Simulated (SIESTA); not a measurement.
## CrBrO under changes of volume

One of the cells (17.396 Å³/atom); the others are scaled copies at fixed shape and fractional positions:

```
Br Cr O
1.0
     3.23200    0.00000    0.00000
     0.00000    3.86300    0.00000
     0.00000    0.00000    8.36000
Br Cr O
2 2 2
Direct
  0.50000 0.00000 0.68000
  0.00000 0.50000 0.32000
  0.00000 0.00000 0.89800
  0.50000 0.50000 0.10200
  0.50000 0.00000 0.03500
  0.00000 0.50000 0.96500
```

```yaml
Program: SIESTA 5.4.2
Functional: LDA
Potentials_or_basis: PseudoDojo 0.4 standard (LDA files)
Basis: DZP (energy shift 0.003 Ry; two zetas on semicore shells)
Grid_cutoff: 800 Ry
Energy_shift: 0.003 Ry
k_mesh: 6 × 5 × 3
Occupations: fermi-dirac, width 0.05 eV
Spin: collinear spin, ferromagnetic start
Starting_moments: "[0.0, 0.0, 3.0, 3.0, 0.0, 0.0] μB"
```

```csv
volume (Å³/atom),energy over the lowest point (meV/atom),pressure (GPa),largest force (eV/Å)
16.352,?,?,?
16.700,3.74,3.1,1.290
17.048,0.00,0.5,1.112
17.396,1.59,-1.8,0.951
17.744,7.93,-3.9,0.797
18.092,18.52,-5.8,0.655
18.440,32.89,-7.4,0.668
```

Task: What does the run at 16.352 Å³/atom give?

Result: Energy over the lowest point 13.46 meV/atom; pressure 6.0 GPa; largest force 1.478 eV/Å.

Worked out: A Birch-Murnaghan fit of order 3 (a polynomial in V^(-2/3)) to the other rows has its minimum at 17.11 Å³/atom with B0 = V·E''(V) = 118 GPa and B' = 4.6 at fixed shape and positions, which overstates the stiffness. It gives 13.45 meV/atom at 16.352 Å³/atom, against the run's 13.46, and -dE/dV = 6.0 GPa, against 6.0.

Energies are extrapolated to zero smearing.

Caveats: the basis of atomic orbitals isn't converged, which shifts pressures, moduli and gaps; only a ferromagnetic start was run, and an antiferromagnetic order may lie lower in energy; forces of over 1 eV/Å show positions far from the minimum, so gaps and moduli don't describe the material at rest (some runs).

Run times: 7 timed runs behind this (LDA single point; inputs of 6 atoms) needed 2.9 to 3.2 min of wall time each (median 3.1 min), on one thread of Intel Xeon Platinum 8488C (Sapphire Rapids). Launch command of the longest: `siesta < CrBrO.fdf > CrBrO.out 2>&1`. The hosts were shared with other jobs, which can slow a run.
